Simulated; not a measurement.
Space group Cmcm (No. 63). a = 5.776 Å, b = 10.511 Å, c = 4.750 Å, α = 90.00°, β = 90.00°, γ = 90.00°
```json
{"atom": "Ti", "site": "4c", "symmetry": "m2m", "x": "0.5000", "y": "0.3233", "z": "0.2500"}
{"atom": "Ti", "site": "8g", "symmetry": "..m", "x": "0.2413", "y": "0.0737", "z": "0.2500"}
{"atom": "Sn", "site": "4c", "symmetry": "m2m", "x": "0.0000", "y": "0.3326", "z": "0.2500"}
```

Equation of state of this Ti$_{3}$Sn structure (not necessarily the ground state), with shape and atoms relaxed at each volume where symmetry leaves them free. It has no gap at any of these volumes. The calculation used an electronic-structure code, DFT PBE, scalar-relativistic, plane waves, PAW.

Cutoff 420 eV; k points 8×8×8 on the computed 8-atom cell (Γ-centred); Gaussian smearing, width 0.10 eV; no spin polarisation.

| V (Å³/atom) | E − E(largest V) (meV/atom) | P (GPa) |
| --- | --- | --- |
| 15.859 | 60.56 | 19.22 |
| 16.400 | 6.12 | 13.26 |
| 16.940 | -29.66 | 8.15 |
| 17.481 | -49.45 | 3.77 |
| 18.022 | -55.53 | 0.01 |
| 18.562 | -49.86 | -3.21 |
| 19.103 | -34.13 | -5.97 |
| 19.824 | 0.00 | -9.02 |

Q: Fit a third-order Birch–Murnaghan equation to E(V).

A: V0 = 18.02 Å³/atom, B0 = 116 GPa, B0' = 4.1.

Wall-clock times with 8 atoms in the input, where recorded: PBE cell relaxation, 88 s on 2 threads of Intel Xeon 6975P-C (Granite Rapids); PBE fixed-volume relaxation (7 runs), 94 s to 2.1 min each on 2 threads of Arm Neoverse V2. Each time covers all that its run computed. The hosts were shared, so the times are rough. The program was a development build.
